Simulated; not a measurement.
Set up this calculation, as the native input.

| Quantity | Value |
| --- | --- |
| Task | projected density of states |
| Functional | PBEsol |
| Potentials or basis | built-in PAW |
| Cutoff | 420 eV (not typed: the program's choice for these potentials) |
| k mesh | 11 × 11 × 11 |
| Occupations | fermi-dirac, width 0.05 eV |
| Spin | no spin polarisation |
| Hubbard terms | Mo d U = 1 eV |
| Hubbard projectors | ortho-atomic (the default) |
| Double counting | fll (the default) |

Crystal: Ge2Mo.

```
CELL_PARAMETERS angstrom
-1.66010 1.66010 4.09319
1.66010 -1.66010 4.09319
1.66010 1.66010 -4.09319
ATOMIC_POSITIONS crystal
Mo 0.00000 0.00000 0.00000
Ge 0.33833 0.33833 0.00000
Ge 0.66167 0.66167 0.00000
```

The cell comes from a database or a generator and needn't be the stable form of this composition.

The input as run:

input.yaml

```yaml
crystal:
  lattice:
    - [-1.6600964644, 1.6600964644, 4.0931896642]
    - [1.6600964644, -1.6600964644, 4.0931896642]
    - [1.6600964644, 1.6600964644, -4.0931896642]
  atoms:
    - { symbol: Mo, position: [0.0, 0.0, 0.0] }
    - { symbol: Ge, position: [0.33832571, 0.33832571, 0.0] }
    - { symbol: Ge, position: [0.66167429, 0.66167429, 0.0] }
hamiltonian:
  xc: pbesol
  pseudopotentials: { kind: paw }
  hubbard: { sites: [{ species: Mo, l: d, u_eff: 1.0 }] }
kpoints:
  mp_grid: { grid: [11, 11, 11] }
scf:
  occupations: { method: fermi_dirac, width: 0.05 }
  n_extra_bands: 7
output:
  forces: true
  stress: true
  eigenvalues: true
  dos: { projected: true, de: 0.05, nscf_kmesh: { grid: [17, 17, 17] } }
```

Potentials or basis: built-in PAW.

The run is started by

```bash
$ dft run input.yaml --threads 2 --pin off --max-ram 5632MiB --backend cpu --events-out ev --progress --plain --runs-dir out
```

Results of the run:

```yaml
Pressure: -2.5 GPa
Largest_force: 0.003 eV/Å
Band_gap_on_the_k_mesh: none (metal or under the smearing width)
Density_of_states_at_the_Fermi_level: 0.32 states/eV per cell
```

Caveat: U without spin polarisation on a metal has little footing; the PAW data sets come from PBE, with cores solved anew for the run's functional, which leaves a small shift of forces and pressure; the U is typed as a test and isn't derived for this compound.

Wall time 32 s on 2 threads of Intel(R) Xeon(R) Processor @ 2.50GHz (Skylake/Cascade Lake), on a shared host, peak memory 0.71 GiB.
